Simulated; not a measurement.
# CoPdO2 (R-3m): settings compared, part 3 of 3

### 5 Projected density of states, PBEsol+U, collinear spin, ferromagnetic start

File input.yaml:

```yaml
crystal:
  lattice:
    - [1.4316899074, 0.8265865534, 5.9577715763]
    - [-1.4316899074, 0.8265865534, 5.9577715763]
    - [0.0, -1.6531731068, 5.9577715763]
  atoms:
    - { symbol: Pd, position: [0.0, 0.0, 0.0] }
    - { symbol: Co, position: [0.5, 0.5, 0.5], spin: 2.0 }
    - { symbol: O, position: [0.112476, 0.112476, 0.112476] }
    - { symbol: O, position: [0.887524, 0.887524, 0.887524] }
hamiltonian:
  xc: pbesol
  pseudopotentials: { kind: paw }
  hubbard:
    sites:
      - { species: Co, l: d, u_eff: 1.0 }
      - { species: Pd, l: d, u_eff: 1.0 }
magnetization:
  spin_polarized: true
kpoints:
  mp_grid: { grid: [11, 11, 11] }
scf:
  occupations: { method: fermi_dirac, width: 0.05 }
  n_extra_bands: 10
output:
  forces: true
  stress: true
  eigenvalues: true
  dos: { projected: true, de: 0.05, nscf_kmesh: { grid: [17, 17, 17] } }
```

Potentials or basis: built-in PAW.

Launch:

```bash
> dft run input.yaml --threads 2 --pin off --max-ram 5632MiB --backend cpu --events-out ev --progress --plain --runs-dir out
```

Log:

```text
Warning: RAYON_NUM_THREADS=2 ignored (pool sized by the plan → 2); use --threads N
basis.fft_grid_basis auto: the FFT boxes are laid along the combinations [[1, 0, -1], [0, 1, -1], [0, 0, 1]] of the cell's own vectors, 2.863, 2.863 and 6.183 Å long. The dense box has 20×20×45 points. Along the cell's own vectors, as sized, it would have 45×45×45, 5.06 times as many. Of the 12 symmetry operations that the crystal satisfies within crystal.symmetry.tolerance (time reversal apart; of a slab, those that keep its plane) the dense box along the cell's own vectors carries 12, and the one as laid loses 8 of those. basis.fft_grid_basis: typed keeps the cell's own vectors: state it where this run's energies or levels are differenced outside the engine with another run's, or held beside a run that keeps those vectors.
Pd: projections on atomic orbitals take those of the free atom [Ar 3d10] 4s2 4p6 4d10, of charge +0.00 (hamiltonian.pseudopotentials.projection_atoms); the dataset's partial waves leave at most 1.0e-5 of an orbital's norm unspanned inside its sphere
Co: projections on atomic orbitals take those of the free atom [Ne] 3s2 3p6 3d7 4s2, of charge +0.00 (hamiltonian.pseudopotentials.projection_atoms); the dataset's partial waves leave at most 1.4e-6 of an orbital's norm unspanned inside its sphere
O: projections on atomic orbitals take those of the free atom [He] 2s2 2p4, of charge +0.00 (hamiltonian.pseudopotentials.projection_atoms); the dataset's partial waves leave at most 1.9e-8 of an orbital's norm unspanned inside its sphere
scf.n_extra_bands = 10 over 24 filled bands (N_el = 47.0): the run solves 34 bands
Engine: dft, x86_64-unknown-linux-gnu
Pseudopotentials: kind: paw
Pseudopotential: Pd, paw, valence charge 18, recommended cutoff 420 eV (normal), Pd.paw
Pseudopotential: Co, paw, valence charge 17, recommended cutoff 420 eV (normal), Co.paw
Pseudopotential: O, paw, valence charge 6, recommended cutoff 420 eV (normal), O.paw
Functional definition: PBEsol
  exchange = pbesol_x
  correlation = pbesol_c
Crystal: 4 atoms, lattice volume = 42.303 Å³
Basis set: ecut = 420 eV, 829 PW (Γ), FFT grids on a1−a3, a2−a3, a3, exchange–correlation on 40×40×90 points (8 copies of the dense FFT grid, shifted against one another)
Bands: 34, of which v1, the nominal top of the filled ones, is band 24 counted from 1 (23 counted from 0)
Symmetry: 12 space group operations
Space group: R-3m (ITA 166), of the structure as read, at distance tolerance 3.5e-5 Å
Magnetic group: BNS 166.97 (UNI 1327), of the structure as read, at distance tolerance 3.5e-5 Å
k-points: 146 of 1331
Non-local potential: Pd, projectors of the file, l = 0: 2, l = 1: 2, l = 2: 2, l = 3: 1
Non-local potential: Co, projectors of the file, l = 0: 3, l = 1: 2, l = 2: 3, l = 3: 1
Non-local potential: O, projectors of the file, l = 0: 2, l = 1: 2, l = 2: 1
PAW form: soft (Blöchl's): semilocal exchange-correlation on the pseudo side does not see the compensation charge
PAW frozen core: Pd, regenerated for the run's functional, and the local potential with it (the file was generated under x = pbe(κ = 0.804, μ = 0.2195149727645171), c = pbe(β = 0.06672455060314922))
PAW frozen core: Co, regenerated for the run's functional, and the local potential with it (the file was generated under x = pbe(κ = 0.804, μ = 0.2195149727645171), c = pbe(β = 0.06672455060314922))
PAW frozen core: O, regenerated for the run's functional, and the local potential with it (the file was generated under x = pbe(κ = 0.804, μ = 0.2195149727645171), c = pbe(β = 0.06672455060314922))
PAW one-centre angular grid: Pd, 590 points (default); XC on 64 Gauss nodes
PAW one-centre angular grid: Co, 590 points (default); XC on 64 Gauss nodes
[... 46 lines left out ...]
SCF iter   9: F=—  HF=-13118.876097 eV  |F-HF|=—  |Δ(HF+E_count)|=   1.46e-3  Δρ=6.65e-3 (↑4.70e-3 ↓6.65e-3)  dr2=6.51e-3  dr2_m=1.17e-2  M=0.001 μB ∫|m|=0.063 μB  β_m=0.96  ethr=4.37e-5  ⟨swp⟩=1.5  Hψ=46944  notcnv=0  defer=4821
an SCF from ferromagnetic starting moments (0.00, 3.00, 0.00, 0.00 Bohr magnetons, atom by atom) was given up at its iteration 9, 1.94 meV above the state that the run had reached, since its moments had collapsed: that state stands; the SCF set out from the atoms and, under a Hubbard term, can stand on another filling of the shells than the run's state, so that by this SCF it is not known whether that order lies lower
WARN: the starting moments were not kept: the SCF closed with an absolute magnetisation of 1.3e-6 μB, where they sum to 2 μB in size (1 site). That is at most 0.1 of that sum. Measured as dr2_m measures the in/out step, that magnetisation stands 1.1e-12 eV from none, at or under the dr2_threshold of 1.0e-7 eV: it is no larger than a step whose dr2_m would equal this threshold. The system may hold no moment; this SCF shows only that its start led to no more than that. To try another start: raise the starting moments (crystal.atoms[].spin, magnetization.per_species, magnetization.initial_magnetization, or on a non-collinear deck that types none of these the spinor_matrix: blocks that start its atoms; where the total moment is fixed, keep their sum and leave initial_magnetization as it is; typed ones take the place of any that the run laid by itself, positive ones on a crystal's lanthanoids without a Hubbard term where scf.initial_density.shell_occupations: [] is typed) or, if the notice of its spin-set hold's release reads "site moments contracting" or "site moments show no strong build", lengthen the hold (scf.mixing.spin_hold: { on: { confirm: 4 } }). Each may lead to a state that holds a moment. A second SCF, from the converged charge density, with the starting moments and any scf.initial_density.shell_occupations laid on it anew, would have followed, and was not run: the deck does not ask for one (magnetization.retry_lost_moments is false, the default). To let it run, set magnetization.retry_lost_moments: true and run the deck again, where that key's refused combinations let it; where memory then withholds it, that run's warning says so.
NSCF: frozen V_eff on 489 k-points
SCF converged after 20 iterations
Magnetization: -0.0000 μB (23.5000 up, 23.5000 down)
Absolute magnetization: 0.0000 μB (∫|ρ↑−ρ↓|, with the PAW one-centre terms)
Spin contamination: 0.0000 ħ² per cell (⟨S²⟩ above its minimum at these occupations)
Per-site moments (μB) at R_I (Å): [(-2.2944759904168472e-7, 0.8292565658221992), (7.922485651480291e-8, 0.7903550643110046), (-7.745008558028494e-9, 0.7903550643110046), (-7.74500865313913e-9, 0.7903550643110047)]
Free energy (F): -13118.878032 eV
Harris-Foulkes:  -13118.878032 eV  (|F-HF|=3.82e-11)
Internal energy: -13118.876114 eV  (E = F + TS)
E sigma→0 (E₀):  -13118.877073 eV
Entropy (-TS):   -0.001918 eV (-0.480 meV/atom)
Fermi energy:    13.786347 eV
--- Per-component energies (eV) ---
  E_band       = -525.697267
  E_kinetic    = 1309.053917
  E_local      = -6090.182728  (includes V_loc(G=0)·N_el)
  E_nonlocal   = 772.379259
  E_hartree    = 2484.300191
  E_xc         = -467.832547
  E_vxc        = -598.403407  (∫ρ·V_xc dr)
  E_hubbard    = 0.892581  (on-site DFT+U / exact-exchange correction)
  E_vhub       = -6.462516  (the Hubbard potential's part of the band-sum identity)
  E_paw        = -5468.422287  (= ΣΔE_a)
  E_vpaw       = -880.687426  (= ΣTr[D̂ρ^β])
  E_aug_tail   = 0.004936  (compensation charges beyond the density's cutoff)
  E_ewald      = -5659.630956
  E_core_change = 0.561519  (= ΣΔE_core)
  E_smearing   = -0.001918  (= −TS)
  E_closure    = 0.000000  (closes the sum)
  Σ components = -13118.878032   (vs F -13118.878032, Δ=0.00e0)
--- Forces (eV/Å), atoms counted from 1 ---
  atom   1  Pd    -0.00000000     0.00000000     0.00000000
  atom   2  Co    -0.00000000    -0.00000000     0.00000000
  atom   3  O      0.00000000     0.00000000     0.26138437
  atom   4  O      0.00000000    -0.00000000    -0.26138437
  max |Σ_I F_I| component: 5.55e-17 eV/Å
--- Stress (GPa, compression-positive) ---
       -9.821555       0.000000       0.000000
        0.000000      -9.821555      -0.000000
        0.000000      -0.000000     -11.906639
  P = ⅓ Tr σ = -10.5166 GPa (-105.166 kbar)
--- Band table (eV; the first three rows and the last of 292) ---
  k-point 0 ↑: bands = ["-81.0636", "-70.1504", "-44.4865", "-44.4865", "-44.4217", "-36.3058", "-35.5860", "-35.5860", "-6.6863", "-4.8010", "5.5630", "8.0542", "8.0542", "9.0477", "10.2260", "11.2431", "11.2431", "11.3165", "11.3165", "12.0254", "12.0254", "12.3568", "12.3568", "12.7842", "16.0994", "16.0994", "16.8620", "20.3140", "23.1325", "26.0640", "31.1410", "31.4748", "31.4748", "32.9044"]
  k-point 1 ↑: bands = ["-81.0630", "-70.1487", "-44.4918", "-44.4877", "-44.4209", "-36.3039", "-35.6022", "-35.5901", "-6.5925", "-4.7951", "5.6688", "7.8171", "8.1058", "9.2007", "10.4263", "10.7797", "10.9726", "11.1968", "11.4125", "11.9604", "12.0488", "12.4476", "12.5935", "12.8201", "15.8921", "16.0324", "17.0087", "20.7246", "23.3532", "26.4235", "30.5227", "30.8052", "31.7422", "32.5584"]
  k-point 2 ↑: bands = ["-81.0617", "-70.1443", "-44.5060", "-44.4911", "-44.4188", "-36.2988", "-35.6455", "-35.6009", "-6.3294", "-4.7823", "5.9569", "7.3755", "8.2456", "9.2269", "10.0707", "10.4506", "10.6883", "11.1678", "11.7017", "11.8035", "12.0453", "12.5642", "12.9323", "12.9572", "15.4899", "15.8786", "17.3011", "21.7073", "23.9529", "27.3459", "28.9242", "29.3650", "31.7125", "32.3654"]
  k-point 145 ↓: bands = ["-81.0630", "-70.1487", "-44.4918", "-44.4877", "-44.4209", "-36.3040", "-35.6022", "-35.5901", "-6.4336", "-5.0439", "6.8208", "7.6249", "8.2253", "8.7876", "9.4658", "10.1107", "10.4094", "11.1670", "11.3947", "12.1587", "12.2089", "12.8983", "13.1356", "13.3571", "15.5972", "15.7803", "18.1553", "19.6055", "23.5254", "26.2079", "30.2438", "32.0423", "32.2383", "32.4343"]
Occupation matrices written to <dir>
```

Wall time 1.8 min (2 threads of Intel Xeon Platinum 8375C at 2.90GHz (Ice Lake), shared host); peak memory 1.8 GiB.

What came out:

* Free energy: -13118.8780 eV
* Pressure: -10.5 GPa
* Largest force: 0.261 eV/Å
* Band gap on the k mesh: none (metal or under the smearing width)
* Net moment: 0.00 μB per cell
* Absolute moment: 0.00 μB per cell
* Density of states at the Fermi level: 0.68 states/eV per cell

Forces in eV/Å, atoms in the order of the input:
```
Pd   0.000  0.000  0.000
Co   0.000  0.000  0.000
O    0.000  0.000  0.261
O    0.000  0.000 -0.261
```

States per cell in windows of 1 eV (zero at the Fermi level; states under -8 eV left out):
| from (eV) | up | down | O 2p up | O 2p down | Pd 4d up | Pd 4d down | Co 3d down | Co 3d up |
| --- | --- | --- | --- | --- | --- | --- | --- | --- |
| -8.0 | 1.26 | 1.26 | 0.88 | 0.88 | 0.15 | 0.15 | 0.17 | 0.17 |
| -7.0 | 1.19 | 1.19 | 0.81 | 0.81 | 0.13 | 0.13 | 0.20 | 0.20 |
| -6.0 | 1.69 | 1.69 | 1.07 | 1.07 | 0.19 | 0.19 | 0.39 | 0.39 |
| -5.0 | 1.77 | 1.77 | 0.97 | 0.97 | 0.57 | 0.57 | 0.17 | 0.17 |
| -4.0 | 1.08 | 1.08 | 0.34 | 0.34 | 0.65 | 0.65 | 0.07 | 0.07 |
| -3.0 | 2.17 | 2.17 | 0.25 | 0.25 | 1.58 | 1.58 | 0.29 | 0.29 |
| -2.0 | 3.17 | 3.17 | 0.28 | 0.28 | 0.96 | 0.96 | 1.86 | 1.86 |
| -1.0 | 1.10 | 1.10 | 0.23 | 0.23 | 0.30 | 0.30 | 0.52 | 0.52 |
| 0.0 | 0.69 | 0.69 | 0.13 | 0.13 | 0.23 | 0.23 | 0.25 | 0.25 |
| 1.0 | 1.78 | 1.78 | 0.64 | 0.64 | 0.10 | 0.10 | 0.95 | 0.95 |
| 2.0 | 0.01 | 0.01 | 0.00 | 0.00 | 0.00 | 0.00 | 0.00 | 0.00 |
| 3.0 | 0.45 | 0.45 | 0.05 | 0.05 | 0.05 | 0.05 | 0.01 | 0.01 |
| 4.0 | 0.41 | 0.41 | 0.05 | 0.05 | 0.04 | 0.04 | 0.01 | 0.01 |
| 5.0 | 0.11 | 0.11 | 0.00 | 0.00 | 0.00 | 0.00 | 0.00 | 0.00 |
| 6.0 | 0.12 | 0.12 | 0.00 | 0.00 | 0.00 | 0.00 | 0.00 | 0.00 |
| 7.0 | 0.11 | 0.11 | 0.01 | 0.01 | 0.00 | 0.00 | 0.00 | 0.00 |

Eigenvalues of the final occupation matrices:
```tsv
site	spin	trace	eigenvalues
site 1	1	4.54	0.65 0.97 0.97 0.98 0.98
site 1	2	4.54	0.65 0.97 0.97 0.98 0.98
site 2	1	3.70	0.39 0.39 0.97 0.97 0.98
site 2	2	3.70	0.39 0.39 0.97 0.97 0.98
```

Caveat: the magnetic or orbital state may not be the lowest; the starting moments collapsed, and a magnetic state may lie lower; the pressure holds a Pulay correction of +0.7 GPa for the finite cutoff; the PAW data sets come from PBE, with cores solved anew for the run's functional, which leaves a small shift of forces and pressure; the starting moments weren't kept. The state reached can hang on the start; a lower one may exist.
